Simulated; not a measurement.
**FeNi: relaxation by PAW and LAPW**

Aim: relax FeNi (cell and atoms relaxed from 0.97 times the given volume) with PAW and LAPW. Both runs start alike, so that frozen cores can be judged against all electrons.

Method: DFT PBE, scalar-relativistic.

## Step 1: Starting point

The structure is tetragonal, space group P4/mmm (No. 123). Conventional cell: a = 2.507 Å, b = 2.507 Å, c = 3.546 Å, α = 90.00°, β = 90.00°, γ = 90.00°. Fe (site symmetry 4/mmm) has 8 Ni at 2.51 Å and 4 Fe at 2.51 Å as nearest neighbours. Ni (site symmetry 4/mmm) is surrounded by 8 Fe at 2.51 Å and 4 Ni at 2.51 Å.

Structure file:

```xyz
2
Lattice="2.5074 0.0000 0.0000 0.0000 2.5074 0.0000 0.0000 0.0000 3.5458" Properties=species:S:1:pos:R:3 pbc="T T T"
Fe    0.0000    0.0000    0.0000
Ni    1.2537    1.2537    1.7729
```

Atoms are numbered in the order of the input: Fe1, Ni2.

## Step 2: PAW with frozen cores

input.yaml reads:

```yaml
crystal:
  lattice:
    - [2.507412392, 0.0, 0.0]
    - [0.0, 2.507412392, 0.0]
    - [0.0, 0.0, 3.5458157079]
  atoms:
    - { symbol: Fe, position: [0.0, 0.0, 0.0], spin: 3.0 }
    - { symbol: Ni, position: [0.5, 0.5, 0.5], spin: 1.5 }
magnetization:
  spin_polarized: true
kpoints:
  mp_grid: { grid: [13, 13, 9] }
scf:
  occupations: { method: fermi_dirac, width: 0.05 }
hamiltonian:
  xc: pbe
  pseudopotentials: { kind: paw }
output:
  forces: true
  stress: true
  efg: { contact_densities: true }
  write_density: true
  write_potential: true
  elf: true
  volumetric_format: npy
relax:
  f_tol: 0.005
  max_steps: 80
  cell: {}
```

Launch:

```console
> dft run input.yaml --threads 1 --pin off --max-ram 3072MiB --backend cpu --events-out ev --progress --plain --runs-dir out
```

Standard output, cut to the lines that bear on the results:

```text
[...]
Pseudopotentials: kind: paw
Pseudopotential: Fe, paw, valence charge 16, recommended cutoff 420 eV (normal)
Pseudopotential: Ni, paw, valence charge 18, recommended cutoff 420 eV (normal)
Functional definition: PBE
[...]
Crystal: 2 atoms, lattice volume = 22.293 Å³
Basis set: ecut = 420 eV, 451 PW (Γ), exchange–correlation on 36×36×48 points (8 copies of the dense FFT grid, shifted against one another)
Bands: 24, of which v1, the nominal top of the filled ones, is band 17 counted from 1 (16 counted from 0)
Symmetry: 16 space group operations
Space group: P4/mmm (ITA 123), of the structure as read, at distance tolerance 2.8e-5 Å
Magnetic group: BNS 123.339 (UNI 999), of the structure as read, at distance tolerance 2.8e-5 Å
k-points: 140 of 1521
[...]
Starting moments: Σ|m| = 4.5 μB on 2 of 2 sites
[...]
SCF iter   1: F=—  HF=-10319.441894 eV  |F-HF|=—  |Δ(HF+E_count)|=         —  Δρ=6.28e-2 (↑6.28e-2 ↓6.10e-2)  dr2=1.90e0  dr2_m=9.99e-2  M=3.778 μB ∫|m|=3.946 μB  β_m=0.30  ethr=3.10e-3  ⟨swp⟩=5.5  Hψ=24786  notcnv=0
[...]
relax step   1: F+E_penalty+E_count = -10320.34430347 eV  Δ(F+E_penalty+E_count) = +0.000e0 eV  max|allowed force component| = 5.522e-30 eV/Å  Δτ_max = 0.0000 Å  P = +2.762 GPa  Ω = 22.293 Å³  (12 SCF iters, dr2 threshold 1.00e-7 eV, accepted)
[...]
relax step   2: F+E_penalty+E_count = -10320.34660513 eV  Δ(F+E_penalty+E_count) = -2.302e-3 eV  max|allowed force component| = 0.000e0 eV/Å  Δτ_max = 0.0000 Å  P = +1.252 GPa  Ω = 22.463 Å³  energy of the carried Pulay correction = -8.338e-5 eV  (7 SCF iters, dr2 threshold 2.00e-7 eV, accepted)
[...]
relax step   3: F+E_penalty+E_count = -10320.34721624 eV  Δ(F+E_penalty+E_count) = -6.111e-4 eV  max|allowed force component| = 1.933e-29 eV/Å  Δτ_max = 0.0000 Å  P = +0.011 GPa  Ω = 22.608 Å³  energy of the carried Pulay correction = -1.540e-4 eV  (7 SCF iters, dr2 threshold 2.00e-7 eV, accepted)
[...]
```

## Step 3: The output, continued: cell and atoms relaxed from 0.97 times the given volume

Output, continued, cut to the lines that bear on the results:

```text
SCF iter   1: F=—  HF=-10320.347218 eV  |F-HF|=—  |Δ(HF+E_count)|=         —  Δρ=5.15e-5 (↑3.30e-5 ↓5.15e-5)  dr2=4.33e-7  dr2_m=2.07e-7  M=3.236 μB ∫|m|=3.534 μB  β_m=0.65  ethr=1.30e-9  ⟨swp⟩=3.0  Hψ=35043  notcnv=0
[...]
relax step   4: F+E_penalty+E_count = -10320.34721802 eV  Δ(F+E_penalty+E_count) = -1.788e-6 eV  max|allowed force component| = 0.000e0 eV/Å  Δτ_max = 0.0000 Å  P = -0.016 GPa  Ω = 22.611 Å³  energy of the carried Pulay correction = -1.554e-4 eV  (6 SCF iters, dr2 threshold 1.94e-8 eV, accepted)
[...]
relax step   5: F+E_penalty+E_count = -10320.34736718 eV  Δ(F+E_penalty+E_count) = -1.492e-4 eV  max|allowed force component| = 3.057e-30 eV/Å  Δτ_max = 0.0000 Å  P = -0.016 GPa  Ω = 22.611 Å³  stress off target by 3.34e-2 GPa  SCF on the basis re-selected at this cell (its energy is not [...]
SCF converged after 9 iterations
[...]
            electrostatic potential = -3212.423724 V   contact ρ = 100577.555698 e/Å³   contact ρ_s (e/Å³): all electrons -3.158726, valence +3.214158
  atom   2  Ni V_zz =    -0.432223   η = 0.0000   by run symmetry: allowed
            electrostatic potential = -3575.934992 V   contact ρ = 130409.528026 e/Å³   contact ρ_s (e/Å³): all electrons -3.515261, valence -1.343974
--- Band table (eV; the first three rows and the last of 280) ---
[... band rows left out ...]
[...]
--- Relaxed structure (4 steps of the walk, 4 accepted, 1 SCFs on fresh bases) ---
  F+E_penalty+E_count = -10320.34736718 eV   max|allowed force component| = 3.057e-30 eV/Å   (the final SCF, on the basis selected at the relaxed cell)
  cell:  # Å, volume = 22.6115 Å³
    - [2.5137653671021947, 2.546951370904317e-35, 0.0]
    - [-1.7426509379871642e-35, 2.5137653671021947, 0.0]
    - [0.0, 0.0, 3.578324079641097]
  atoms:
    - { symbol: Fe, position: [9.338650292663931e-36, 1.608611746708759e-86, 0.0] }
    - { symbol: Ni, position: [0.5, 0.5, 0.49999999999999994] }
```

It took 90 s on 1 thread of Arm Neoverse N1, shared host.

The steps of the relaxation:

| step | energy from step 1 (eV/cell) | largest force component (eV/Å) | pressure (GPa) | volume (Å³) |
| --- | --- | --- | --- | --- |
| 1 | 0.0000 | 0.0000 | 2.76 | 22.29 |
| 2 | -0.0023 | 0.0000 | 1.25 | 22.46 |
| 3 | -0.0029 | 0.0000 | 0.01 | 22.61 |
| 4 | -0.0029 | 0.0000 | -0.02 | 22.61 |
| 5 | -0.0031 | 0.0000 | -0.02 | 22.61 |

Step 1 is the start. Step 5 repeats the geometry before on a plane-wave basis chosen anew for that cell, so the energy can jump there without any move; the table keeps such jumps.

| input's cell | before | after | change |
| --- | --- | --- | --- |
| a (Å) | 2.507 | 2.514 | +0.3 % |
| b (Å) | 2.507 | 2.514 | +0.3 % |
| c (Å) | 3.546 | 3.578 | +0.9 % |
| volume (Å³/atom) | 11.15 | 11.31 | +1.4 % |

Density in a lattice plane of the grid's cell (edges 2.51 and 3.58 Å, at 0.500 of the third edge), which holds Ni.

Ten even steps from '0' (0.19 e/Å³) to '9' (50.91 e/Å³):
```
0000000000000000
0000000000000000
0000000000000000
0000000000000000
0000000000000000
0000000000000000
0000000111000000
0000001232100000
0000013676310000
0000014898410000
0000013676310000
0000001232100000
0000000111000000
0000000000000000
0000000000000000
0000000000000000
0000000000000000
0000000000000000
0000000000000000
0000000000000000
```
Columns run along the first of these edges and rows up along the second, over one cell in 16 and 20 even steps from the bottom left corner. Atoms in the plane (fractional): Ni at (0.50, 0.50).

ELF in the same plane.

Ten even steps from ' ' (0.18) to '@' (0.69):
```
..........::::::::::::::........
....::::::::::::::::::::::::::..
::::::::::::::......::::::::::::
------::::..          ..::::----
----::..                  ..::--
--::..                      ..::
--::      ..::::::::::..      ::
::..      ::--++++++--::      ..
..      ..--++##%%##++--..      
..      ..--**@@@@@@**--..      
..      ..--++##%%##++--..      
::..      ::--++++++--::      ..
--::      ..::::::::::..      ::
--::..                      ..::
----::..                  ..::--
------::::..          ..::::----
::::::::::::::......::::::::::::
....::::::::::::::::::::::::::..
..........::::::::::::::........
..........::::::::::::::........
```
Columns run along the first of these edges and rows up along the second, over one cell in 16 and 20 even steps from the bottom left corner. Atoms in the plane (fractional): Ni at (0.50, 0.50).

Both are smooth fields of the valence electrons: close to the nuclei they are not physical.

Spin density (up less down) in a lattice plane of the grid's cell (edges 2.51 and 3.58 Å, at 0.500 of the third edge), which holds Ni.

Ten even steps from ' ' (-0.03 e/Å³) to '@' (2.62 e/Å³):
```
                                
                                
                                
                                
                                
                                
              ......            
            ..------..          
          ..--**##**--..        
        ..::==%%@@%%==::..      
          ..--**##**--..        
            ..------..          
              ......            
                                
                                
                                
                                
                                
                                
                                
```
Columns run along the first of these edges and rows up along the second, over one cell in 16 and 20 even steps from the bottom left corner. Atoms in the plane (fractional): Ni at (0.50, 0.50).

## Step 4: All-electron LAPW

input.yaml, as its differences from that of step 2:

```diff
@@ -16,3 +16,3 @@
   xc: pbe
-  pseudopotentials: { kind: paw }
+  pseudopotentials: { kind: all_electron, lapw: { basis_error: 0.001 } }
 output:
@@ -20,7 +20,2 @@
   stress: true
-  efg: { contact_densities: true }
-  write_density: true
-  write_potential: true
-  elf: true
-  volumetric_format: npy
 relax:
```

Launch:

```console
> dft run input.yaml --threads 1 --pin off --max-ram 3072MiB --backend cpu --events-out ev --progress --plain --runs-dir out
```

Standard output, cut to the lines that bear on the results:

```text
[...]
LAPW: plane waves up to 9.271 Å⁻¹, error target 1.0e-3 eV per atom; small_component_spin mean_spin; Fe in spheres of 1.216 Å, 16 of its electrons in bands, Dirac shells []; Ni in spheres of 1.216 Å, 18 of its electrons in bands, Dirac shells []
[...]
Pseudopotentials: kind: all_electron
Pseudopotential: Fe, LAPW, valence charge 16, Koelling and Harmon's equation, gaussian nucleus
Pseudopotential: Ni, LAPW, valence charge 18, Koelling and Harmon's equation, gaussian nucleus
[... 1 set-up line as earlier in the session ...]
[...]
Crystal: 2 atoms, lattice volume = 22.293 Å³
Basis set: ecut = 327.47314143229573 eV, 319 PW (Γ), exchange–correlation at level 2
Bands: 24, of which v1, the nominal top of the filled ones, is band 17 counted from 1 (16 counted from 0)
[... 2 set-up lines as earlier in the session ...]
[...]
k-points: 140 of 1521
[...]
Starting moments: Σ|m| = 4.5 μB on 2 of 2 sites
[...]
SCF iter   1: F=—  HF=-76016.813716 eV  |F-HF|=—  |Δ(HF+E_count)|=         —  Δρ=2.74e-2 (↑2.45e-2 ↓2.74e-2)  dr2=3.02e-2  dr2_m=1.30e-1  M=3.507 μB ∫|m|=3.675 μB  β_m=0.30  ethr=8.84e-5  ⟨swp⟩=3.0  Hψ=49364  notcnv=0
[...]
the basis was enlarged: its passes take 1010.5 KiB over the memory plan, 2 of 2 planned eigensolver slots
[...]
relax step   1: F+E_penalty+E_count = -76017.10316709 eV  Δ(F+E_penalty+E_count) = +0.000e0 eV  max|allowed force component| = 3.550e-30 eV/Å  Δτ_max = 0.0000 Å  P = +2.705 GPa  Ω = 22.293 Å³  (11 SCF iters, accepted)
[...]
relax step   2: F+E_penalty+E_count = -76017.10547644 eV  Δ(F+E_penalty+E_count) = -2.309e-3 eV  max|allowed force component| = 9.861e-32 eV/Å  Δτ_max = 0.0000 Å  P = +1.227 GPa  Ω = 22.460 Å³  (7 SCF iters, accepted)
[...]
SCF iter   2: F=—  HF=-76017.106145 eV  |F-HF|=—  |Δ(HF+E_count)|=   1.47e-5  Δρ=1.04e-4 (↑9.87e-5 ↓1.04e-4)  dr2=2.04e-7  dr2_m=2.06e-6  M=3.236 μB ∫|m|=3.536 μB  β_m=0.58  ethr=3.23e-9  ⟨swp⟩=3.0  Hψ=20605  notcnv=0
```

## Step 5: The log goes on: cell and atoms relaxed from 0.97 times the given volume, LAPW in place of PAW files

The log, continued, cut to the lines that bear on the results:

```text
SCF iter   3: F=—  HF=-76017.106141 eV  |F-HF|=—  |Δ(HF+E_count)|=   4.02e-6  Δρ=7.06e-5 (↑4.46e-5 ↓7.06e-5)  dr2=1.26e-6  dr2_m=4.66e-7  M=3.236 μB ∫|m|=3.537 μB  β_m=0.50  ethr=6.01e-10  ⟨swp⟩=3.0  Hψ=20615  notcnv=0
[...]
relax step   3: F+E_penalty+E_count = -76017.10614139 eV  Δ(F+E_penalty+E_count) = -6.650e-4 eV  max|allowed force component| = 1.437e-29 eV/Å  Δτ_max = 0.0000 Å  P = +0.011 GPa  Ω = 22.602 Å³  (7 SCF iters, accepted)
[...]
relax step   4: F+E_penalty+E_count = -76017.10614478 eV  Δ(F+E_penalty+E_count) = -3.390e-6 eV  max|allowed force component| = 2.342e-31 eV/Å  Δτ_max = 0.0000 Å  P = -0.017 GPa  Ω = 22.605 Å³  (4 SCF iters, accepted)
[...]
E sigma→0 (E₀):  -76017.101083 eV
Entropy (-TS):   -0.010124 eV (-5.062 meV/atom)
Fermi energy:    18.274890 eV
[...]
--- Forces (eV/Å), atoms counted from 1 ---
  atom   1  Fe    -0.00000000    -0.00000000     0.00000000
  atom   2  Ni     0.00000000     0.00000000     0.00000000
[...]
--- Stress (GPa, compression-positive) ---
       -0.036164       0.000000       0.000000
        0.000000      -0.036164       0.000000
        0.000000       0.000000       0.018941
  P = ⅓ Tr σ = -0.0178 GPa (-0.178 kbar)
--- Relaxed structure (4 steps of the walk, 4 accepted, 1 SCFs on fresh bases) ---
  F+E_penalty+E_count = -76017.10614509 eV   max|allowed force component| = 1.602e-31 eV/Å   (the final SCF, on the basis selected at the relaxed cell)
  cell:  # Å, volume = 22.6053 Å³
    - [2.5134021524819157, 4.2896023088914816e-35, 0.0]
    - [4.2896023088914816e-35, 2.5134021524819157, 0.0]
    - [0.0, 0.0, 3.5783863644459872]
  atoms:
    - { symbol: Fe, position: [9.301145673014678e-36, -3.7504619649252737e-38, 0.0] }
    - { symbol: Ni, position: [0.5, 0.5, 0.49999999999999994] }
```

It took 7.1 min on 1 thread of Arm Neoverse N1, shared host.

Relaxation path:

| step | energy from step 1 (eV/cell) | largest force component (eV/Å) | pressure (GPa) | volume (Å³) |
| --- | --- | --- | --- | --- |
| 1 | 0.0000 | 0.0000 | 2.70 | 22.29 |
| 2 | -0.0023 | 0.0000 | 1.23 | 22.46 |
| 3 | -0.0030 | 0.0000 | 0.01 | 22.60 |
| 4 | -0.0030 | 0.0000 | -0.02 | 22.61 |
| 5 | -0.0030 | 0.0000 | -0.02 | 22.61 |

Step 1 is the start. Step 5 repeats the geometry before on a plane-wave basis chosen anew for that cell, so the energy can jump there without any move; the table keeps such jumps.

| input's cell | before | after | change |
| --- | --- | --- | --- |
| a (Å) | 2.507 | 2.513 | +0.2 % |
| b (Å) | 2.507 | 2.513 | +0.2 % |
| c (Å) | 3.546 | 3.578 | +0.9 % |
| volume (Å³/atom) | 11.15 | 11.30 | +1.4 % |

## Step 6: Summary of results

| quantity | value |
| --- | --- |
| PAW: cell | a = 2.514 Å, b = 2.514 Å, c = 3.578 Å, α = 90.00°, β = 90.00°, γ = 90.00° |
| PAW: volume | 11.306 Å³/atom |
| PAW: energy gained | 1.5 meV/atom |
| PAW: accepted moves | 3 |
| PAW: space group | P4/mmm → P4/mmm |
| LAPW: cell | a = 2.513 Å, b = 2.513 Å, c = 3.578 Å, α = 90.00°, β = 90.00°, γ = 90.00° |
| LAPW: volume | 11.303 Å³/atom |
| LAPW: energy gained | 1.5 meV/atom |
| LAPW: accepted moves | 3 |
| LAPW: space group | P4/mmm → P4/mmm |

By PAW the volume changes by +1.4 % in 3 moves, and the energy falls by 1.5 meV/atom. PAW's final volume lies +0.03 % from LAPW's, and its energy gain differs from LAPW's by less than 0.1 meV/atom. The price, with the outputs that each input asks for: 7.1 min for LAPW against 90 s for PAW, about 5 to one.
